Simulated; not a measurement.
# Stiffness of Sn from strained cells

```xyz
2
Lattice="0.0000 3.2850 3.2850 3.2850 0.0000 3.2850 3.2850 3.2850 0.0000" Properties=species:S:1:pos:R:3 pbc="T T T"
Sn    3.2850    3.2850    3.2850
Sn    4.9275    4.9275    4.9275
```

Atom numbers follow the list: Sn1, Sn2.

Structure from Materials Project entry mp-117 (possibly hypothetical), not relaxed further.

No spin–orbit coupling, which matters for the heavy atoms here.

All numbers below come from an electronic-structure code, DFT, r2SCAN, all-electron LAPW, scalar-relativistic.

Settings: a Γ-centred 9×9×9 k mesh, Fermi–Dirac smearing of 0.08 eV, basis error target 1 meV/atom, no spin polarisation.

The unstrained cell is at -0.04 GPa. Large strains and very small stresses are left out. Each strain is applied once, with fractional coordinates held (clamped ions), and σ below is the change of stress, positive in tension. One finite strain gives stress–strain coefficients at this pressure with an error of the order of the strain times third-order constants, a few per cent for each per cent of strain. In a metal the k mesh adds noise of tens of per cent to soft shears.

**Question.** With z strained by -1.5 % at fixed volume, the run gives σzz − σxx = -0.76 GPa and εzz − εxx = -0.0226. Which stiffness follows?

**Answer.** C11 − C12 = (σzz − σxx)/(εzz − εxx) = 34 GPa.

**Question.** Estimate the stiffness probed by this change, and the stress that it gives: xy engineering shear strain of -1 %.

**Answer.** σxy = -0.49 GPa and γxy = 2εxy = -0.0100, so C44 (clamped ions) = σxy/γxy = 49 GPa.

**Question.** Scaling the volume by 0.9750 and 1.0250 gives 1.11 GPa and -1.03 GPa. Combine this with the best C11 − C12 to estimate C11 and C12.

**Answer.** B = −ΔP/Δln V = 42.6 GPa = (C11 + 2 C12)/3; with C11 − C12 = 33.6 GPa, C11 = B + (2/3)(C11 − C12) = 65 GPa and C12 = B − (C11 − C12)/3 = 31 GPa.

Run times: 5 timed runs behind this (inputs of 2 atoms) took 13 to 33 s of wall time each (median 24 s), on one thread of Arm Neoverse V1 (where recorded). Some hosts were shared, so the times are rough. The program was a development build.
